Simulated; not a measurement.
HgTe:

```
Hg Te
1.0
     4.65544    0.00000    0.00000
    -2.32772    4.03173    0.00000
     0.00000    0.00000   10.42319
Hg Te
3 3
Direct
  0.68386 0.00000 0.33333
  0.00000 0.68386 0.66667
  0.31614 0.31614 0.00000
  0.51443 0.00000 0.83333
  0.00000 0.51443 0.16667
  0.48557 0.48557 0.50000
```

Measurements of this composition are mostly on another form, of space group No. 216.

Base run:

- Program: an electronic-structure code
- Functional: LDA
- Potentials or basis: built-in PAW
- Cutoff: 420 eV
- Density cutoff: 1680 eV
- k mesh: 6 × 6 × 4
- Occupations: fixed
- Spin: no spin polarisation

Its results: band gap on the k mesh 0.57 eV, indirect (least direct gap 0.74 eV); pressure -3.2 GPa; largest force 0.121 eV/Å.

Task: The run is repeated on the same cell with these changes: functional from LDA to r2SCAN; cutoff from 420 eV to 500 eV; density cutoff from 1680 eV to 2000 eV; level from lda to r2scan. What comes out?

Result: Band gap on the k mesh 0.87 eV, indirect (least direct gap 1.05 eV); pressure -0.2 GPa; largest force 0.032 eV/Å.

Caveats: spin-orbit coupling is left out, which moves the levels of the heavy elements; the PAW data sets come from PBE, with cores solved anew for the run's functional, which leaves a small shift of forces and pressure.

Not every run made on this cell is shown here.

Wall-clock times with 6 atoms in the input: LDA band structure, 9.9 s; r2SCAN band structure, 22 s. They ran on 2 threads of AMD EPYC 7R13 (Zen 3). Launch command: `dft run input.yaml --threads 2 --pin off --max-ram 29491MiB --backend cpu --events-out ev --progress --plain --runs-dir out`. Each time covers all that its run computed. The hosts were shared with other jobs. The program was a development build.
